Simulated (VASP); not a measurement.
# AlP (F-43m) in VASP: notebook, part 2 of 2

VASP 6.6.1. Earlier steps stand in the parts before.

**4. Relaxation of cell and atoms, PBEsol+D3(BJ), collinear spin, ferromagnetic start**

Input file run.py:

```python
from ase.calculators.vasp import Vasp
from ase.io import read

atoms = read('POSCAR')
atoms.set_initial_magnetic_moments([0.5, 0.0])
calc = Vasp(
    directory='calc',
    xc='pbesol',
    pp='PBE',
    setups={'base': 'minimal', 'P': '_h'},
    prec='Accurate',
    encut=980,
    ediff=1e-06,
    ismear=-1,
    sigma=0.02,
    lreal=False,
    lasph=True,
    nelm=60,
    algo='Normal',
    isif=3,
    lwave=False,
    lcharg=False,
    ispin=2,
    lorbit=11,
    ivdw=12,
    ibrion=2,
    nsw=40,
    ediffg=-0.01,
    kpts=[8, 8, 8],
    gamma=True,
)
atoms.calc = calc

print('energy (eV):', atoms.get_potential_energy())
print('free energy (eV):', atoms.get_potential_energy(force_consistent=True))
print('forces (eV/A):')
print(atoms.get_forces())
print('stress (eV/A^3, Voigt):', atoms.get_stress())
print('Fermi level (eV):', calc.get_fermi_level())
print('moment (muB):', atoms.get_magnetic_moment())
print('site moments (muB):', atoms.get_magnetic_moments())
print('cell (A, degrees):', atoms.cell.cellpar())
print('volume (A^3):', atoms.get_volume())
print('scaled positions:')
print(atoms.get_scaled_positions())
```

Input file POSCAR:

```
AlP
1.0
    0.0000000000      2.7255000000      2.7255000000
    2.7255000000      0.0000000000      2.7255000000
    2.7255000000      2.7255000000      0.0000000000
P Al
1 1
Direct
    0.7500000000      0.7500000000      0.7500000000
    0.0000000000      0.0000000000      0.0000000000
```

Potentials or basis: VASP PAW PBE potentials, release 64 (P_h, Al).

Run with:

```console
$ python run.py
```

Results (log left out):

```
Free energy                                           : -11.5383 eV
Relaxed volume                                        : 19.99 Å³/atom
Relaxed cell                                          : a = 3.838 Å, b = 3.838 Å, c = 3.838 Å, α = 60.00°, β = 60.00°, γ = 60.00°
Space group after relaxing (to 0.05 Å)                : F-43m (No. 216)
Energy gained by relaxing                             : 0.9 meV/atom
Ionic steps                                           : 3
Pressure after relaxing                               : 0.0 GPa
Band gap on the k mesh                                : 1.40 eV, indirect (least direct gap 3.35 eV)
Net moment                                            : 0.00 μB per cell
Valence electrons inside the program's atomic spheres : P 1.55; Al 0.79
Dispersion energy per atom                            : -0.273 eV
```

Step by step:
| step | energy change (eV) | largest force (eV/Å) | pressure (GPa) | volume (Å³) |
| --- | --- | --- | --- | --- |
| 1 | 0.0000 | 0.0000 | -1.10 | 40.49 |
| 2 | -0.0011 | 0.0000 | 0.73 | 39.68 |
| 3 | -0.0018 | 0.0000 | 0.01 | 39.99 |

Final structure:
```cif
data_structure
_symmetry_space_group_name_H-M 'P 1'
_symmetry_Int_Tables_number 1
_cell_length_a 3.8384
_cell_length_b 3.8384
_cell_length_c 3.8384
_cell_angle_alpha 60.000
_cell_angle_beta 60.000
_cell_angle_gamma 60.000
_cell_volume 39.99
loop_
_atom_site_label
_atom_site_type_symbol
_atom_site_fract_x
_atom_site_fract_y
_atom_site_fract_z
_atom_site_occupancy
P1 P 0.75000 0.75000 0.75000 1
Al1 Al 0.00000 0.00000 0.00000 1
```

Levels at points of the mesh, in eV from the valence-band top:
Spin up:
| k point | band 2 | band 3 | band 4 | band 5 | band 6 | band 7 |
| --- | --- | --- | --- | --- | --- | --- |
| (0.00, 0.00, 0.00) | 0.00 | 0.00 | 0.00 | 3.35 | 4.53 | 4.53 |
| (0.50, 0.00, 0.00) | -5.66 | -0.78 | -0.78 | 2.80 | 4.75 | 4.75 |
| (0.50, 0.50, 0.00) | -5.40 | -2.16 | -2.16 | 1.40 | 2.36 | 11.14 |
Spin down:
| k point | band 1 | band 2 | band 3 | band 4 | band 5 | band 6 | band 7 | band 8 |
| --- | --- | --- | --- | --- | --- | --- | --- | --- |
| (0.00, 0.00, 0.00) | -11.63 | 0.00 | 0.00 | 0.00 | 3.35 | 4.53 | 4.53 | 4.53 |
| (0.50, 0.00, 0.00) | -9.89 | -5.66 | -0.78 | -0.78 | 2.80 | 4.75 | 4.75 | 8.13 |
| (0.50, 0.50, 0.00) | -9.20 | -5.40 | -2.16 | -2.16 | 1.40 | 2.36 | 11.14 | 11.14 |

Caveat: the PAW data sets were made with another functional, which shifts forces and pressure a little.

**5. Electron localisation function, RPBE**

Input file INCAR:

```
SYSTEM = AlP
PREC = Accurate
ENCUT = 520
EDIFF = 1E-6
ISMEAR = -1
SIGMA = 0.05
LREAL = .FALSE.
LASPH = .TRUE.
NELM = 80
ALGO = Normal
ISIF = 2
LWAVE = .FALSE.
LCHARG = .TRUE.
GGA = RP
LELF = .TRUE.
```

Input file AlP.cif:

```cif
data_AlP
_cell_length_a 5.45100000
_cell_length_b 5.45100000
_cell_length_c 5.45100000
_cell_angle_alpha 90.00000000
_cell_angle_beta 90.00000000
_cell_angle_gamma 90.00000000
_space_group_name_H-M_alt 'F-43m'
_space_group_name_Hall 'F -4 2 3'
_space_group_IT_number 216
loop_
_space_group_symop_operation_xyz
'x,y,z'
'y,-x,-z'
'-x,-y,z'
'-y,x,-z'
'x,-y,-z'
'y,x,z'
'-x,y,-z'
'-y,-x,z'
'z,x,y'
'-z,y,-x'
'z,-x,-y'
'-z,-y,x'
'-z,x,-y'
'z,y,x'
'-z,-x,y'
'z,-y,-x'
'y,z,x'
'-x,-z,y'
'-y,z,-x'
'x,-z,-y'
'-y,-z,x'
'x,z,y'
'y,-z,-x'
'-x,z,-y'
'x,y+1/2,z+1/2'
'y,-x+1/2,-z+1/2'
'-x,-y+1/2,z+1/2'
'-y,x+1/2,-z+1/2'
'x,-y+1/2,-z+1/2'
'y,x+1/2,z+1/2'
'-x,y+1/2,-z+1/2'
'-y,-x+1/2,z+1/2'
'z,x+1/2,y+1/2'
'-z,y+1/2,-x+1/2'
'z,-x+1/2,-y+1/2'
'-z,-y+1/2,x+1/2'
'-z,x+1/2,-y+1/2'
'z,y+1/2,x+1/2'
'-z,-x+1/2,y+1/2'
'z,-y+1/2,-x+1/2'
'y,z+1/2,x+1/2'
'-x,-z+1/2,y+1/2'
'-y,z+1/2,-x+1/2'
'x,-z+1/2,-y+1/2'
'-y,-z+1/2,x+1/2'
'x,z+1/2,y+1/2'
'y,-z+1/2,-x+1/2'
'-x,z+1/2,-y+1/2'
'x+1/2,y,z+1/2'
'y+1/2,-x,-z+1/2'
'-x+1/2,-y,z+1/2'
'-y+1/2,x,-z+1/2'
'x+1/2,-y,-z+1/2'
'y+1/2,x,z+1/2'
'-x+1/2,y,-z+1/2'
'-y+1/2,-x,z+1/2'
'z+1/2,x,y+1/2'
'-z+1/2,y,-x+1/2'
'z+1/2,-x,-y+1/2'
'-z+1/2,-y,x+1/2'
'-z+1/2,x,-y+1/2'
'z+1/2,y,x+1/2'
'-z+1/2,-x,y+1/2'
'z+1/2,-y,-x+1/2'
'y+1/2,z,x+1/2'
'-x+1/2,-z,y+1/2'
'-y+1/2,z,-x+1/2'
'x+1/2,-z,-y+1/2'
'-y+1/2,-z,x+1/2'
'x+1/2,z,y+1/2'
'y+1/2,-z,-x+1/2'
'-x+1/2,z,-y+1/2'
'x+1/2,y+1/2,z'
'y+1/2,-x+1/2,-z'
'-x+1/2,-y+1/2,z'
'-y+1/2,x+1/2,-z'
'x+1/2,-y+1/2,-z'
'y+1/2,x+1/2,z'
'-x+1/2,y+1/2,-z'
'-y+1/2,-x+1/2,z'
'z+1/2,x+1/2,y'
'-z+1/2,y+1/2,-x'
'z+1/2,-x+1/2,-y'
'-z+1/2,-y+1/2,x'
'-z+1/2,x+1/2,-y'
'z+1/2,y+1/2,x'
'-z+1/2,-x+1/2,y'
'z+1/2,-y+1/2,-x'
'y+1/2,z+1/2,x'
'-x+1/2,-z+1/2,y'
'-y+1/2,z+1/2,-x'
'x+1/2,-z+1/2,-y'
'-y+1/2,-z+1/2,x'
'x+1/2,z+1/2,y'
'y+1/2,-z+1/2,-x'
'-x+1/2,z+1/2,-y'
loop_
_atom_site_label
_atom_site_type_symbol
_atom_site_symmetry_multiplicity
_atom_site_Wyckoff_symbol
_atom_site_fract_x
_atom_site_fract_y
_atom_site_fract_z
_atom_site_occupancy
P1 P 4 c 0.2500000000 0.2500000000 0.2500000000 1
Al1 Al 4 a 0.0000000000 0.0000000000 0.0000000000 1
```

Input file KPOINTS:

```
Automatic mesh
0
G
  5 5 5
  0 0 0
```

Input file POSCAR:

```
P  Al
 1.0000000000000000
     5.4509999999999996    0.0000000000000000    0.0000000000000000
     0.0000000000000000    5.4509999999999996    0.0000000000000000
     0.0000000000000000    0.0000000000000000    5.4509999999999996
 P   Al 
   4   4
Cartesian
  1.3627499999999999  1.3627499999999999  1.3627499999999999
  1.3627499999999999  4.0882499999999995  4.0882499999999995
  4.0882499999999995  4.0882499999999995  1.3627499999999999
  4.0882499999999995  1.3627499999999999  4.0882499999999995
  0.0000000000000000  0.0000000000000000  0.0000000000000000
  0.0000000000000000  2.7254999999999998  2.7254999999999998
  2.7254999999999998  0.0000000000000000  2.7254999999999998
  2.7254999999999998  2.7254999999999998  0.0000000000000000
```

Potentials or basis: VASP PAW PBE potentials, release 64 (P, Al).

Run with:

```console
$ ase convert -i cif -o vasp AlP.cif POSCAR
$ cat potpaw_PBE.64/P/POTCAR potpaw_PBE.64/Al/POTCAR > POTCAR
$ mpirun -np 1 vasp_std > vasp.out
```

It converged, with:

```yaml
Free_energy: -39.2425 eV
Pressure: 4.2 GPa
Band_gap_on_the_k_mesh: 1.65 eV
```

Levels at points of the mesh, in eV from the valence-band top:
```
           k point  band 14  band 15  band 16  band 17  band 18  band 19
(0.00, 0.00, 0.00)     0.00     0.00     0.00     1.65     1.65     1.65
```

Caveat: the PAW data sets were made with another functional, which shifts forces and pressure a little; an odd mesh through Γ misses points on the zone boundary, where band edges often lie.

**6. Overview**

```csv
task,level,potentials or basis,spin,cell,k mesh,cutoff (eV),smearing,optimiser,gap on the mesh (eV),pressure (GPa)
single point,LDA,"VASP PAW LDA potentials, release 54 (P, Al)",off,as given,8 × 8 × 8,520,gaussian 0.05 eV,-,1.43,-0.8
relaxation of cell and atoms,PBEsol+D3(BJ),"VASP PAW PBE potentials, release 64 (P_h, Al)","collinear, ferromagnetic start",relaxed,8 × 8 × 8,980,fermi-dirac 0.02 eV,vasp,1.40,0.0
electron localisation function,RPBE,"VASP PAW PBE potentials, release 64 (P, Al)",off,as given,5 × 5 × 5,520,fermi-dirac 0.05 eV,-,1.65,4.2
```

Caveats: the PAW data sets were made with another functional, which shifts forces and pressure a little (some runs); an odd mesh through Γ misses points on the zone boundary, where band edges often lie (some runs).

Absolute energies hang on the potentials; compare differences alone.

**7. Against experiment**

Step 2. Measured gap of AlP: 2.505 eV (indirect; 4.2 K; a printed reference work, data compilation). This calculation gives 1.43 eV (-1.07 eV). The value is that of LDA on a finite k mesh, which can miss the band edges, without temperature or zero-point motion. Semilocal functionals fall short of measured gaps as a rule.

Step 3. A measured gap of AlP is 2.505 eV (indirect; 4.2 K; a printed reference work, data compilation); the calculated 1.43 eV misses it by -1.07 eV. The value is that of LDA on a finite k mesh, which can miss the band edges, without temperature or zero-point motion. Semilocal functionals fall short of measured gaps as a rule.

Step 5. The gap isn't set beside the deposited one, since this odd mesh misses points on the zone boundary.
